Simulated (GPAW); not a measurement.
# HfBe2 (P6/mmm) in GPAW: convergence with smearing width (eV)

Aim: find how far smearing width (eV) must go before the results for HfBe2 settle, at PBE. This setting moves, with any that are tied to it; all else stays.

Program: GPAW 26.7.0. These are calculated values, not measurements. Logs are shortened: lines on timing, memory, paths and dates and some standing lists are left out, and cuts for length are marked. The log counts tension as positive stress, the text compression.

## Step 1: The crystal as given

It takes space group P6/mmm (No. 191, hexagonal). Conventional cell: a = 3.780 Å, b = 3.780 Å, c = 3.170 Å, α = 90.00°, β = 90.00°, γ = 120.00°. Around Hf (site symmetry 6/mmm) lie 12 Be at 2.70 Å. Be (site symmetry -6m2) has 3 Be at 2.18 Å as nearest neighbours.

The cell comes from a database or a generator and needn't be the stable form of this composition.

## Step 2: With smearing width (eV) 0.5

run.py

```python
from ase import Atoms
from ase.dft.bandgap import bandgap
from ase.io import write
from ase.units import GPa
from gpaw import GPAW, PW

atoms = Atoms(['Hf', 'Be', 'Be'],
              cell=[[3.7795013321, 0.0, 0.0],
                    [-1.889750666, 3.2731441672, 0.0],
                    [0.0, 0.0, 3.1699582]],
              scaled_positions=[[0.0, 0.0, 0.0],
                                [0.6666666667, 0.3333333333, 0.5],
                                [0.3333333333, 0.6666666667, 0.5]],
              pbc=True)

calc = GPAW(mode=PW(800),
            xc='PBE',
            kpts={'size': (6, 6, 6), 'gamma': True},
            occupations={'name': 'marzari-vanderbilt', 'width': 0.5},
            nbands=19,
            convergence={'density': 1e-05, 'energy': 1e-05},
            maxiter=100,
            txt='gpaw.txt')
atoms.calc = calc
energy = atoms.get_potential_energy()
forces = atoms.get_forces()
stress = atoms.get_stress()
calc.write('gs.gpw')
write('result.traj', atoms)
print(f'Energy: {energy:.6f} eV')
print('Forces (eV/A):')
print(forces.round(4))
print('Stress (GPa):', (stress / GPa).round(3))
print('Fermi level:', round(calc.get_fermi_level(), 4), 'eV')
print(f'Gap: {bandgap(calc)[0]:.4f} eV, direct: {bandgap(calc, direct=True)[0]:.4f} eV')
```

Potentials or basis: GPAW PAW data sets (gpaw-data 1.2.1), pw.

Started as:

```console
$ OMP_NUM_THREADS=1 python run.py
```

gpaw.txt:

```text
__  _  _
 | _ |_)|_||  |
 |__||  | ||/\| - 26.7.0

Input parameters:
  mode=PW(ecut=800.0),
  convergence={'density': 1e-05, 'energy': 1e-05},
  kpts=MonkhorstPack(size=(6, 6, 6), gamma=True),
  maxiter=100,
  nbands=19,
  occupations=Occupations(name='marzari-vanderbilt', width=0.5),
  xc=XC(name='PBE')

Diagonalizing LCAO Hamiltonian
Converting LCAO to pw mode

        Be
            Be

       Hf

Atoms  # Å, Bohr magnetons
|   | symbol |         x |        y |        z |    initial magnetic moments |
|---|--------|-----------|----------|----------|-----------------------------|
| 0 |     Hf |  0.000000 | 0.000000 | 0.000000 | ( 0.0000,  0.0000,  0.0000) |
| 1 |     Be |  1.889751 | 1.091048 | 1.584979 | ( 0.0000,  0.0000,  0.0000) |
| 2 |     Be | -0.000000 | 2.182096 | 1.584979 | ( 0.0000,  0.0000,  0.0000) |

Unit cell  # Å
| periodic |         x |        y |        z |  lengths |     angles |
|----------|-----------|----------|----------|----------|------------|
|      yes |  3.779501 | 0.000000 | 0.000000 | 3.779501 |  90.000000 |
|      yes | -1.889751 | 3.273144 | 0.000000 | 3.779501 |  90.000000 |
|      yes |  0.000000 | 0.000000 | 3.169958 | 3.169958 | 120.000000 |

Number of symmetries: 24
Symmetry operations  # r_c * U_cc + t_c -> r_c
|    | kind |            matrix            |
|----|------|------------------------------|
|  0 |  σ   |  1, 1, 0,  0,-1, 0,  0, 0, 1 |
|  1 |  C2  |  1, 1, 0,  0,-1, 0,  0, 0,-1 |
|  2 |  C6  |  1, 1, 0, -1, 0, 0,  0, 0, 1 |
|  3 |  S6  |  1, 1, 0, -1, 0, 0,  0, 0,-1 |
|  4 |  E   |  1, 0, 0,  0, 1, 0,  0, 0, 1 |
|  5 |  σ   |  1, 0, 0,  0, 1, 0,  0, 0,-1 |
|  6 |  σ   |  1, 0, 0, -1,-1, 0,  0, 0, 1 |
|  7 |  C2  |  1, 0, 0, -1,-1, 0,  0, 0,-1 |
|  8 |  σ   |  0, 1, 0,  1, 0, 0,  0, 0, 1 |
|  9 |  C2  |  0, 1, 0,  1, 0, 0,  0, 0,-1 |
| 10 |  C3  |  0, 1, 0, -1,-1, 0,  0, 0, 1 |
| 11 |  S3  |  0, 1, 0, -1,-1, 0,  0, 0,-1 |
| 12 |  C6  |  0,-1, 0,  1, 1, 0,  0, 0, 1 |
| 13 |  S6  |  0,-1, 0,  1, 1, 0,  0, 0,-1 |
| 14 |  σ   |  0,-1, 0, -1, 0, 0,  0, 0, 1 |
| 15 |  C2  |  0,-1, 0, -1, 0, 0,  0, 0,-1 |
| 16 |  σ   | -1, 0, 0,  1, 1, 0,  0, 0, 1 |
| 17 |  C2  | -1, 0, 0,  1, 1, 0,  0, 0,-1 |
| 18 |  C2  | -1, 0, 0,  0,-1, 0,  0, 0, 1 |
[... 97 lines left out ...]

    Using partial waves for Be as LCAO basis

Reference energy: -410682.485223  # eV

eigensolver:
  PPCG
  Converge bands: occupied
  niter=2

density mixing:
  MSR1-Mixer
  Pratt-step length: 0.05
  Maximum mixing coefficient: 0.75
  Old densities: 10
  SVD Regularization: 0.005
  Good broyden scale: 1.0
  Trust region scale: 1.0
  Backstep threshold: 4.0
  History deletion threshold: 6.0
  Fourier metric: weight=20.0, sigma=0.015

occupation numbers:
  Marzari-Vanderbilt:
    width: 0.5000  # eV

poisson solver:
  ecut: 6400.0  # eV

xc functional:
  name: PBE with 2 nearest neighbor stencil

convergence criteria:
[... 6 lines left out ...]
|iter     | |      energy | eigst |  dens |
|---------|-|-------------|-------|-------|
|iter:   1| |  -16.436855 | -0.18 |       |
|iter:   2| |  -16.205142 | -2.63 | -0.96 |
|iter:   3| |  -15.400789 | -1.38 | -1.00 |
|iter:   4| |  -15.405520 | -3.20 | -1.75 |
|iter:   5| |  -15.409774 | -3.76 | -2.09 |
|iter:   6| |  -15.410088 | -4.89 | -2.64 |
|iter:   7| |  -15.410088 | -6.84 | -3.68 |
|iter:   8| |  -15.410088c| -8.16c| -4.35 |
|iter:   9| |  -15.410088c| -8.46c| -5.15c|

Converged in 9 steps
Energy contributions relative to reference atoms: (reference = -410682.485223)

Energy contributions:
  Kinetic:          15.824230
  Coulomb:         -12.786575
  Zero:             -0.612135
  External:          0.000000
  Xc:              -17.896109
  Entropy:           0.060500
  Spinorbit:         0.000000
  ----------------------------
  Free energy:     -15.410088
  Extrapolated:    -15.410088

dipole moment: (-6.852623, -11.869091, -11.494918)  # |e|*Ang

Fermi level: 7.570
Eigenvalues  # (at kpt = [0.000, 0.000, 0.000])
| band index |      eig [eV] | occ [0-2] |
|------------|---------------|-----------|
|          0 |       -53.519 |     2.000 |
|          1 |       -22.376 |     2.000 |
|          2 |       -22.376 |     2.000 |
|          3 |       -22.093 |     2.000 |
|          4 |        -0.430 |     2.000 |
|          5 |         6.578 |     2.085 |
[... 8 lines left out ...]
|         14 |        15.997 |     0.000 |
|         15 |        15.997 |     0.000 |
|        ... |               |           |
|         18 |        25.684 |     0.000 |

No gap
No difference between direct/indirect transitions

Forces  # eV/Ang
|        x |        y |       z |
|----------|----------|---------|
|  0.00000 | -0.00000 | 0.00000 |  # Hf   0
| -0.00000 |  0.00000 | 0.00000 |  # Be   1
|  0.00000 | -0.00000 | 0.00000 |  # Be   2

Stress tensor  # eV/Ang^3
|         x |         y |         z |
|-----------|-----------|-----------|
| -0.011267 |  0.000000 |  0.000000 |
|  0.000000 | -0.011267 |  0.000000 |
|  0.000000 |  0.000000 | -0.003282 |

# Writing to gs.gpw (mode='')
```

stdout:

```text
Energy: -15.410088 eV
Forces (eV/A):
[[ 0. -0.  0.]
 [-0.  0.  0.]
 [ 0. -0.  0.]]
Stress (GPa): [-1.805 -1.805 -0.526  0.     0.     0.   ]
Fermi level: 7.5697 eV
Gap: 0.0000 eV, direct: 0.0000 eV
```

It took 12 s on 1 thread of Intel Xeon Platinum 8488C (Sapphire Rapids), shared host; peak memory 0.17 GiB.

What came out:

* Free energy: -15.4101 eV
* Pressure: 1.4 GPa
* Band gap on the k mesh: none (metal or under the smearing width)

## Step 3: With smearing width (eV) 0.3

run.py, as its differences from that of step 2:

```diff
@@ -18,3 +18,3 @@
             kpts={'size': (6, 6, 6), 'gamma': True},
-            occupations={'name': 'marzari-vanderbilt', 'width': 0.5},
+            occupations={'name': 'marzari-vanderbilt', 'width': 0.3},
             nbands=19,
```

Potentials or basis: GPAW PAW data sets (gpaw-data 1.2.1), pw.

Started as:

```console
$ OMP_NUM_THREADS=1 python run.py
```

Wall time 12 s (1 thread of Intel Xeon Platinum 8488C (Sapphire Rapids), shared host); peak memory 0.17 GiB.

Results:

| Quantity | Value |
| --- | --- |
| Free energy | -15.4391 eV |
| Pressure | 1.3 GPa |
| Band gap on the k mesh | none (metal or under the smearing width) |

## Step 4: With smearing width (eV) 0.2

run.py, as its differences from that of step 3:

```diff
@@ -18,3 +18,3 @@
             kpts={'size': (6, 6, 6), 'gamma': True},
-            occupations={'name': 'marzari-vanderbilt', 'width': 0.3},
+            occupations={'name': 'marzari-vanderbilt', 'width': 0.2},
             nbands=19,
```

Started as:

```console
$ OMP_NUM_THREADS=1 python run.py
```

Run time: 12 s. Hardware: 1 thread of Intel Xeon Platinum 8488C (Sapphire Rapids), shared host; peak memory 0.17 GiB.

The run converged. Its results:

```yaml
Free_energy: -15.4535 eV
Pressure: 1.2 GPa
Band_gap_on_the_k_mesh: none (metal or under the smearing width)
```

## Step 5: With smearing width (eV) 0.15

run.py, as its differences from that of step 4:

```diff
@@ -18,3 +18,3 @@
             kpts={'size': (6, 6, 6), 'gamma': True},
-            occupations={'name': 'marzari-vanderbilt', 'width': 0.2},
+            occupations={'name': 'marzari-vanderbilt', 'width': 0.15},
             nbands=19,
```

Started as:

```console
$ OMP_NUM_THREADS=1 python run.py
```

Wall time 12 s (1 thread of Intel Xeon Platinum 8488C (Sapphire Rapids), shared host); peak memory 0.17 GiB.

Results (log left out):

```
Free energy            : -15.4587 eV
Pressure               : 1.2 GPa
Band gap on the k mesh : none (metal or under the smearing width)
```

## Step 6: With smearing width (eV) 0.1

run.py, as its differences from that of step 5:

```diff
@@ -18,3 +18,3 @@
             kpts={'size': (6, 6, 6), 'gamma': True},
-            occupations={'name': 'marzari-vanderbilt', 'width': 0.15},
+            occupations={'name': 'marzari-vanderbilt', 'width': 0.1},
             nbands=19,
```

Potentials or basis: GPAW PAW data sets (gpaw-data 1.2.1), pw.

Started as:

```console
$ OMP_NUM_THREADS=1 python run.py
```

It took 12 s on 1 thread of Intel Xeon Platinum 8488C (Sapphire Rapids), shared host; peak memory 0.17 GiB.

The run converged. Its results:

| Item | Value |
| --- | --- |
| Free energy | -15.4626 eV |
| Pressure | 1.2 GPa |
| Band gap on the k mesh | none (metal or under the smearing width) |

## Step 7: With smearing width (eV) 0.05

run.py, as its differences from that of step 6:

```diff
@@ -18,3 +18,3 @@
             kpts={'size': (6, 6, 6), 'gamma': True},
-            occupations={'name': 'marzari-vanderbilt', 'width': 0.1},
+            occupations={'name': 'marzari-vanderbilt', 'width': 0.05},
             nbands=19,
```

Started as:

```console
$ OMP_NUM_THREADS=1 python run.py
```

Run time: 12 s. Hardware: 1 thread of Intel Xeon Platinum 8488C (Sapphire Rapids), shared host; peak memory 0.17 GiB.

It converged, with:

* Free energy: -15.4643 eV
* Pressure: 1.3 GPa
* Band gap on the k mesh: none (metal or under the smearing width)

## Step 8: With smearing width (eV) 0.025

run.py, as its differences from that of step 7:

```diff
@@ -18,3 +18,3 @@
             kpts={'size': (6, 6, 6), 'gamma': True},
-            occupations={'name': 'marzari-vanderbilt', 'width': 0.05},
+            occupations={'name': 'marzari-vanderbilt', 'width': 0.025},
             nbands=19,
```

Started as:

```console
$ OMP_NUM_THREADS=1 python run.py
```

Run time: 12 s. Hardware: 1 thread of Intel Xeon Platinum 8488C (Sapphire Rapids), shared host; peak memory 0.17 GiB.

Results (log left out):

| Item | Value |
| --- | --- |
| Free energy | -15.4645 eV |
| Pressure | 1.3 GPa |
| Band gap on the k mesh | none (metal or under the smearing width) |

## Step 9: With smearing width (eV) 0.01

run.py, as its differences from that of step 8:

```diff
@@ -18,3 +18,3 @@
             kpts={'size': (6, 6, 6), 'gamma': True},
-            occupations={'name': 'marzari-vanderbilt', 'width': 0.025},
+            occupations={'name': 'marzari-vanderbilt', 'width': 0.01},
             nbands=19,
```

Potentials or basis: GPAW PAW data sets (gpaw-data 1.2.1), pw.

Started as:

```console
$ OMP_NUM_THREADS=1 python run.py
```

Wall time 12 s (1 thread of Intel Xeon Platinum 8488C (Sapphire Rapids), shared host); peak memory 0.17 GiB.

Results (log left out):

| Property | Result |
| --- | --- |
| Free energy | -15.4647 eV |
| Pressure | 1.3 GPa |
| Band gap on the k mesh | none (metal or under the smearing width) |

## Step 10: Summary

```csv
smearing width (eV),"energy less the tightest run, at zero smearing (meV/atom)",pressure (GPa),SCF cycles,CPU time (s),peak memory (GiB)
0.5,18.21,1.38,9,12,0.17
0.3,8.54,1.28,9,12,0.17
0.2,3.76,1.22,9,12,0.17
0.15,2.00,1.21,9,12,0.17
0.1,0.70,1.21,9,12,0.17
0.05,0.13,1.26,10,12,0.17
0.025,0.07,1.28,10,12,0.17
0.01,0.00,1.28,9,12,0.17
```

Against the tightest run, the energy stays within 1 meV/atom from 0.1 on; the pressure stays within 0.1 GPa from 0.5 on. Narrower smearing needs a denser k mesh, so at a fixed mesh the narrowest width isn't the most accurate. The tightest run that finished is the yardstick and may itself not be fully converged.

Caveats: this smearing can pin the Fermi level at a band edge.
